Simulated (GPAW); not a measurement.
# GaSe (P6_3/mmc) in GPAW: convergence with density grid spacing (A)

Aim: find how far density grid spacing (A) must go before the results for GaSe settle, at r2SCAN. This setting moves, with any that are tied to it; all else stays.

All numbers are computed with GPAW 26.7.0; they aren't measurements. Logs are shortened: lines on timing, memory, paths and dates and some standing lists are left out, and cuts for length are marked. The log counts tension as positive stress, the text compression.

**1. Starting point**

It takes space group P6_3/mmc (No. 194, hexagonal). Conventional cell: a = 3.742 Å, b = 3.742 Å, c = 15.919 Å, α = 90.00°, β = 90.00°, γ = 120.00°. Se (site symmetry 3m) has 3 Ga at 2.48 Å as nearest neighbours. Around Ga (site symmetry 3m) lie 1 Ga at 2.32 Å and 3 Se at 2.48 Å.

**2. With density grid spacing (A) 0.24**

run.py

```python
from ase import Atoms
from ase.dft.bandgap import bandgap
from ase.io import write
from ase.units import GPa
from gpaw import GPAW, PW

atoms = Atoms(['Se', 'Se', 'Se', 'Se', 'Ga', 'Ga', 'Ga', 'Ga'],
              cell=[[3.742, 0.0, 0.0],
                    [-1.871, 3.240667061, 0.0],
                    [0.0, 0.0, 15.919]],
              scaled_positions=[[0.6666666667, 0.3333333333, 0.4],
                                [0.3333333333, 0.6666666667, 0.9],
                                [0.6666666667, 0.3333333333, 0.1],
                                [0.3333333333, 0.6666666667, 0.6],
                                [0.6666666667, 0.3333333333, 0.823],
                                [0.3333333333, 0.6666666667, 0.323],
                                [0.6666666667, 0.3333333333, 0.677],
                                [0.3333333333, 0.6666666667, 0.177]],
              pbc=True)

calc = GPAW(mode=PW(600),
            h=0.24,
            xc='MGGA_X_R2SCAN+MGGA_C_R2SCAN',
            kpts={'size': (5, 5, 1), 'gamma': True},
            occupations={'name': 'fermi-dirac', 'width': 0.05},
            nbands=35,
            convergence={'density': 1e-05, 'energy': 1e-05},
            maxiter=100,
            txt='gpaw.txt')
atoms.calc = calc
energy = atoms.get_potential_energy()
forces = atoms.get_forces()
stress = atoms.get_stress()
calc.write('gs.gpw')
write('result.traj', atoms)
print(f'Energy: {energy:.6f} eV')
print('Forces (eV/A):')
print(forces.round(4))
print('Stress (GPa):', (stress / GPa).round(3))
print('Fermi level:', round(calc.get_fermi_level(), 4), 'eV')
print(f'Gap: {bandgap(calc)[0]:.4f} eV, direct: {bandgap(calc, direct=True)[0]:.4f} eV')
```

Potentials or basis: GPAW PAW data sets (gpaw-data 1.2.1), pw.

Started as:

```bash
$ OMP_NUM_THREADS=1 python run.py
```

gpaw.txt:

```text
__  _  _
 | _ |_)|_||  |
 |__||  | ||/\| - 26.7.0

Input parameters:
  mode=PW(ecut=600.0),
  convergence={'density': 1e-05, 'energy': 1e-05},
  h=0.24,
  kpts=MonkhorstPack(size=(5, 5, 1), gamma=True),
  maxiter=100,
  nbands=35,
  occupations=Occupations(name='fermi-dirac', width=0.05),
  xc=XC(name='MGGA_X_R2SCAN+MGGA_C_R2SCAN')

Diagonalizing LCAO Hamiltonian
Converting LCAO to pw mode

        Se

           Ga

           Ga
        Se

           Se
        Ga

        Ga

           Se

Atoms  # Å, Bohr magnetons
|   | symbol |         x |        y |         z |    initial magnetic moments |
|---|--------|-----------|----------|-----------|-----------------------------|
| 0 |     Se |  1.871000 | 1.080222 |  6.367600 | ( 0.0000,  0.0000,  0.0000) |
| 1 |     Se | -0.000000 | 2.160445 | 14.327100 | ( 0.0000,  0.0000,  0.0000) |
| 2 |     Se |  1.871000 | 1.080222 |  1.591900 | ( 0.0000,  0.0000,  0.0000) |
| 3 |     Se | -0.000000 | 2.160445 |  9.551400 | ( 0.0000,  0.0000,  0.0000) |
| 4 |     Ga |  1.871000 | 1.080222 | 13.101337 | ( 0.0000,  0.0000,  0.0000) |
| 5 |     Ga | -0.000000 | 2.160445 |  5.141837 | ( 0.0000,  0.0000,  0.0000) |
| 6 |     Ga |  1.871000 | 1.080222 | 10.777163 | ( 0.0000,  0.0000,  0.0000) |
| 7 |     Ga | -0.000000 | 2.160445 |  2.817663 | ( 0.0000,  0.0000,  0.0000) |

Unit cell  # Å
| periodic |         x |        y |         z |   lengths |     angles |
|----------|-----------|----------|-----------|-----------|------------|
|      yes |  3.742000 | 0.000000 |  0.000000 |  3.742000 |  90.000000 |
|      yes | -1.871000 | 3.240667 |  0.000000 |  3.742000 |  90.000000 |
|      yes |  0.000000 | 0.000000 | 15.919000 | 15.919000 | 120.000000 |

Number of symmetries: 12
Symmetry operations  # r_c * U_cc + t_c -> r_c
|    | kind |            matrix            |
|----|------|------------------------------|
|  0 |  σ   |  1, 1, 0,  0,-1, 0,  0, 0, 1 |
|  1 |  S6  |  1, 1, 0, -1, 0, 0,  0, 0,-1 |
|  2 |  E   |  1, 0, 0,  0, 1, 0,  0, 0, 1 |
|  3 |  C2  |  1, 0, 0, -1,-1, 0,  0, 0,-1 |
|  4 |  C2  |  0, 1, 0,  1, 0, 0,  0, 0,-1 |
|  5 |  C3  |  0, 1, 0, -1,-1, 0,  0, 0, 1 |
|  6 |  S6  |  0,-1, 0,  1, 1, 0,  0, 0,-1 |
|  7 |  σ   |  0,-1, 0, -1, 0, 0,  0, 0, 1 |
|  8 |  σ   | -1, 0, 0,  1, 1, 0,  0, 0, 1 |
|  9 |  i   | -1, 0, 0,  0,-1, 0,  0, 0,-1 |
| 10 |  C3  | -1,-1, 0,  1, 0, 0,  0, 0, 1 |
| 11 |  C2  | -1,-1, 0,  0, 1, 0,  0, 0,-1 |

BZ-sampling:
  Number of BZ points: 25
  Number of IBZ points: 5

  Monkhorst-Pack size: [5, 5, 1]
  Monkhorst-Pack shift: [0, 0, 0]

K-points  # in reciprocal-cell coordinates
|   |                                coordinates |     weight |
|---|--------------------------------------------|------------|
| 0 | (  0.00000000,   0.00000000,   0.00000000) | 0.04000000 |
| 1 | (  0.20000000,   0.00000000,   0.00000000) | 0.24000000 |
| 2 | (  0.40000000,  -0.20000000,   0.00000000) | 0.24000000 |
| 3 | (  0.40000000,   0.00000000,   0.00000000) | 0.24000000 |
| 4 | (  0.40000000,   0.40000000,   0.00000000) | 0.24000000 |

Plane wave coefficients: 6487
Cutoff: 600.0 eV

Spin-components: 1 (collinear spins)
Bands:           35
Projectors:      40
Spin-degeneracy: 2
Datatype:        complex128

Parallelization:
  kpt:    1
  domain: 1
  band:   1

Density:
  Valence electrons: 36.0
  Components: 1
  Grid points: [16 16 70]
  Charge: 0.0  # |e|

Potential:
  Grid points: [16 16 70]

species:
  Se:
    name:    Selenium
    Z:       34.0
    valence: 6
    core:    28
    charge:  0.0  # [|e|]
    compensation charges:
      type: gauss
      rc: 0.27  # [Å]
      lmax: 2
    cutoffs:
      filter: 1.77  # [Å]
      core: 2.67  # [Å]
    projectors
    | kind |    occ | energy [eV] | rcut [Å] |
    |------|--------|-------------|----------|
    |   4s |  2.000 |     -17.277 |    0.847 |
    |   4p |  4.000 |      -6.512 |    1.005 |
    |    s |        |       9.935 |    0.847 |
    |    p |        |      20.699 |    1.005 |
    |    d |        |       0.000 |    0.847 |

    Using partial waves for Se as LCAO basis

  Ga:
    name:    Gallium
    Z:       31.0
    valence: 3
    core:    28
    charge:  0.0  # [|e|]
    compensation charges:
      type: gauss
      rc: 0.37  # [Å]
      lmax: 2
    cutoffs:
      filter: 2.06  # [Å]
      core: 4.17  # [Å]
    projectors
    | kind |    occ | energy [eV] | rcut [Å] |
    |------|--------|-------------|----------|
    |   4s |  2.000 |      -8.945 |    1.164 |
    |   4p |  1.000 |      -2.580 |    1.164 |
    |    s |        |      18.266 |    1.164 |
    |    p |        |      24.631 |    1.164 |
    |    d |        |       0.000 |    1.164 |

    Using partial waves for Ga as LCAO basis

Reference energy: -475952.814638  # eV

eigensolver:
  PPCG
  Converge bands: occupied
  niter=2

density mixing:
  MSR1-Mixer
  Pratt-step length: 0.05
  Maximum mixing coefficient: 0.75
  Old densities: 10
  SVD Regularization: 0.005
  Good broyden scale: 1.0
  Trust region scale: 1.0
  Backstep threshold: 4.0
  History deletion threshold: 6.0
  Fourier metric: weight=20.0, sigma=0.015

occupation numbers:
  Fermi-Dirac:
    width: 0.0500  # eV

poisson solver:
  ecut: 4800.0  # eV

xc functional:
  name: MGGA_X_R2SCAN+MGGA_C_R2SCAN with 2 nearest neighbor stencil

convergence criteria:
- Maximum integral of absolute [dens]ity change: 1e-05 electrons / valence electron
- Maximum [total energy] change in last 3 cyles: 1e-05 eV / valence electron
- Maximum integral of absolute [eigenst]ate change: 4e-08 eV^2 / valence electron
maximum number of iterations: 100

SCF iterations
|iter     | |      energy | eigst |  dens |
|---------|-|-------------|-------|-------|
|iter:   1| | -101.280360 | -0.02 |       |
|iter:   2| |  -96.380182 | -1.50 | -1.00 |
|iter:   3| | -100.281155 | -0.95 | -0.99 |
|iter:   4| |  -97.298076 | -0.88 | -0.83 |
|iter:   5| |  -96.471510 | -1.83 | -1.10 |
|iter:   6| |  -96.510672 | -3.08 | -1.79 |
|iter:   7| |  -96.489322 | -3.68 | -2.01 |
|iter:   8| |  -96.488378 | -3.88 | -2.29 |
|iter:   9| |  -96.488351 | -5.20 | -3.06 |
|iter:  10| |  -96.488353c| -6.40 | -3.70 |
|iter:  11| |  -96.488353c| -7.14 | -4.23 |
|iter:  12| |  -96.488353c| -7.57c| -4.70 |
|iter:  13| |  -96.488353c| -8.46c| -5.47c|

Converged in 13 steps
Energy contributions relative to reference atoms: (reference = -475952.814638)

Energy contributions:
  Kinetic:          78.430662
  Coulomb:         -68.435413
  Zero:             -0.316222
  External:          0.000000
  Xc:             -106.167380
  Entropy:          -0.000000
  Spinorbit:         0.000000
  ----------------------------
  Free energy:     -96.488353
  Extrapolated:    -96.488353

dipole moment: (-0.000027, -0.000047, -0.000232)  # |e|*Ang

Fermi level: 5.163
Eigenvalues  # (at kpt = [0.000, 0.000, 0.000])
| band index |      eig [eV] | occ [0-2] |
|------------|---------------|-----------|
|          0 |       -10.210 |     2.000 |
|        ... |               |           |
|         10 |         3.160 |     2.000 |
|         11 |         3.295 |     2.000 |
|         12 |         3.295 |     2.000 |
|         13 |         3.306 |     2.000 |
|         14 |         3.306 |     2.000 |
|         15 |         3.449 |     2.000 |
[... 8 lines left out ...]
|         24 |         8.800 |     0.000 |
|         25 |         8.800 |     0.000 |
|        ... |               |           |
|         34 |        14.045 |     0.000 |

Gap: 1.607 eV
Transition (v -> c):
  (s=0, k=0, n=17, [0.00, 0.00, 0.00]) -> (s=0, k=3, n=18, [0.40, 0.00, 0.00])
Direct/indirect transitions are different
Direct gap: 1.753 eV
Transition at: (s=0, k=0, n=17, [0.00, 0.00, 0.00])

Forces  # eV/Ang
|        x |        y |        z |
|----------|----------|----------|
| -0.00000 |  0.00000 | -0.53623 |  # Se   0
|  0.00000 | -0.00000 | -0.53610 |  # Se   1
| -0.00000 |  0.00000 |  0.53610 |  # Se   2
| -0.00000 |  0.00000 |  0.53623 |  # Se   3
|  0.00000 | -0.00000 |  1.38855 |  # Ga   4
|  0.00000 |  0.00000 |  1.38854 |  # Ga   5
|  0.00000 | -0.00000 | -1.38854 |  # Ga   6
|  0.00000 |  0.00000 | -1.38855 |  # Ga   7

Stress tensor  # eV/Ang^3
|         x |         y |         z |
|-----------|-----------|-----------|
| -0.001867 |  0.000000 |  0.000000 |
|  0.000000 | -0.001867 | -0.000000 |
|  0.000000 | -0.000000 | -0.017609 |

# Writing to gs.gpw (mode='')
```

Wall time 34 s (1 thread of Arm Neoverse V2, shared host); peak memory 0.28 GiB.

Results:

- Free energy: -96.4884 eV
- Pressure: 1.1 GPa
- Largest force: 1.389 eV/Å
- Band gap on the k mesh: 1.61 eV, indirect (least direct gap 1.75 eV)

**3. With density grid spacing (A) 0.2**

Changes to run.py since step 2:

```diff
@@ -21,3 +21,3 @@
 calc = GPAW(mode=PW(600),
-            h=0.24,
+            h=0.2,
             xc='MGGA_X_R2SCAN+MGGA_C_R2SCAN',
```

Potentials or basis: GPAW PAW data sets (gpaw-data 1.2.1), pw.

Started as:

```bash
$ OMP_NUM_THREADS=1 python run.py
```

It took 47 s on 1 thread of Arm Neoverse V2, shared host; peak memory 0.3 GiB.

What came out:

```
Free energy            : -96.4820 eV
Pressure               : 1.1 GPa
Largest force          : 1.389 eV/Å
Band gap on the k mesh : 1.61 eV, indirect (least direct gap 1.75 eV)
```

**4. With density grid spacing (A) 0.17**

Changes to run.py since step 3:

```diff
@@ -21,3 +21,3 @@
 calc = GPAW(mode=PW(600),
-            h=0.2,
+            h=0.17,
             xc='MGGA_X_R2SCAN+MGGA_C_R2SCAN',
```

Started as:

```bash
$ OMP_NUM_THREADS=1 python run.py
```

Wall time 92 s (1 thread of Arm Neoverse V2, shared host); peak memory 0.34 GiB.

Results:

```yaml
Free_energy: -96.4826 eV
Pressure: 1.1 GPa
Largest_force: 1.389 eV/Å
Band_gap_on_the_k_mesh: 1.61 eV, indirect (least direct gap 1.75 eV)
```

**5. With density grid spacing (A) 0.15**

Changes to run.py since step 4:

```diff
@@ -21,3 +21,3 @@
 calc = GPAW(mode=PW(600),
-            h=0.17,
+            h=0.15,
             xc='MGGA_X_R2SCAN+MGGA_C_R2SCAN',
```

Started as:

```bash
$ OMP_NUM_THREADS=1 python run.py
```

Run time: 88 s. Hardware: 1 thread of Arm Neoverse V2, shared host; peak memory 0.36 GiB.

The run converged. Its results:

| Property | Result |
| --- | --- |
| Free energy | -96.4827 eV |
| Pressure | 1.1 GPa |
| Largest force | 1.389 eV/Å |
| Band gap on the k mesh | 1.61 eV, indirect (least direct gap 1.75 eV) |

**6. With density grid spacing (A) 0.13**

Changes to run.py since step 5:

```diff
@@ -21,3 +21,3 @@
 calc = GPAW(mode=PW(600),
-            h=0.15,
+            h=0.13,
             xc='MGGA_X_R2SCAN+MGGA_C_R2SCAN',
```

Potentials or basis: GPAW PAW data sets (gpaw-data 1.2.1), pw.

Started as:

```bash
$ OMP_NUM_THREADS=1 python run.py
```

Wall time 2.9 min (1 thread of Arm Neoverse V2, shared host); peak memory 0.43 GiB.

Results (log left out):

* Free energy: -96.4828 eV
* Pressure: 1.1 GPa
* Largest force: 1.389 eV/Å
* Band gap on the k mesh: 1.61 eV, indirect (least direct gap 1.75 eV)

**7. With density grid spacing (A) 0.11**

Changes to run.py since step 6:

```diff
@@ -21,3 +21,3 @@
 calc = GPAW(mode=PW(600),
-            h=0.13,
+            h=0.11,
             xc='MGGA_X_R2SCAN+MGGA_C_R2SCAN',
```

Started as:

```bash
$ OMP_NUM_THREADS=1 python run.py
```

Wall time 4.9 min (1 thread of Arm Neoverse V2, shared host); peak memory 0.56 GiB.

It converged, with:

```yaml
Free_energy: -96.4829 eV
Pressure: 1.1 GPa
Largest_force: 1.389 eV/Å
Band_gap_on_the_k_mesh: 1.61 eV, indirect (least direct gap 1.75 eV)
```

**8. With density grid spacing (A) 0.09**

Changes to run.py since step 7:

```diff
@@ -21,3 +21,3 @@
 calc = GPAW(mode=PW(600),
-            h=0.11,
+            h=0.09,
             xc='MGGA_X_R2SCAN+MGGA_C_R2SCAN',
```

Started as:

```bash
$ OMP_NUM_THREADS=1 python run.py
```

It took 7.4 min on 1 thread of Arm Neoverse V2, shared host; peak memory 0.82 GiB.

Results (log left out):

| Item | Value |
| --- | --- |
| Free energy | -96.4830 eV |
| Pressure | 1.1 GPa |
| Largest force | 1.389 eV/Å |
| Band gap on the k mesh | 1.61 eV, indirect (least direct gap 1.75 eV) |

**9. Result**

```
density grid spacing (A)  energy less the tightest run, at zero smearing (meV/atom)  SCF cycles  CPU time (s)  peak memory (GiB)
                    0.24                                                      -0.67          13            34               0.28
                     0.2                                                       0.13          13            47                0.3
                    0.17                                                       0.05          13            92               0.34
                    0.15                                                       0.04          13            88               0.36
                    0.13                                                       0.02          13           170               0.43
                    0.11                                                       0.01          13           300               0.56
                    0.09                                                       0.00          13           440               0.82
```

Against the tightest run, the energy stays within 1 meV/atom from 0.24 on. The tightest run that finished is the yardstick and may itself not be fully converged.

Caveats: the PAW data sets were made with another functional, which shifts forces and pressure a little; an odd mesh through Γ misses points on the zone boundary, where band edges often lie.
